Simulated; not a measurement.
# ZrSi: strain energy, fitted

ZrSi, Cmcm, a = 3.772 Å, b = 9.961 Å, c = 3.770 Å. The structure is a COD entry; whether it is the stable form wasn't checked. The program: PBE, PAW, 420 eV, Γ-centred 10×4×10 mesh on 8 atoms, Gaussian smearing 0.10 eV; no spin polarisation. Series: biaxial strain in the a-b plane, c and atoms relaxed; x is the strain in per cent. y is the free energy over the unstrained cell, V0 = 17.705 Å³/atom.

```
x (%) y (meV/atom)
 -4.5             ?
 -3.0         29.30
 -1.5          7.24
  0.0          0.00
  1.5          6.04
  3.0         24.31
  4.5         53.41
```

Question: Fit y = c2 x² + c3 x³ to the other rows, turn c2 into a modulus, and predict the missing energy.

Answer: Least squares on the rows shown. y = 2.9986 x² − 0.082279 x³. In eV per unit strain² c2 is 29.99; M is the biaxial modulus (E = M V0 ε²): 29.99 × 160.2 / (17.705) = 271 GPa. At x = -4.5 the fit asked for gives 68.22 meV/atom. The run gave 68.20 meV/atom, so the fit is 0.02 meV/atom too high, within the rms miss on the fitted rows (0.31 meV/atom).

Wall-clock times with 8 atoms in the input, where recorded: PBE single point, 28 s on one thread of Arm Neoverse V2; PBE cell relaxation (6 runs), 2.8 to 3.8 min each on one thread of Intel Xeon Platinum 8259CL (Skylake/Cascade Lake). Each time covers all that its run computed. The hosts were shared, and the program was a development build.
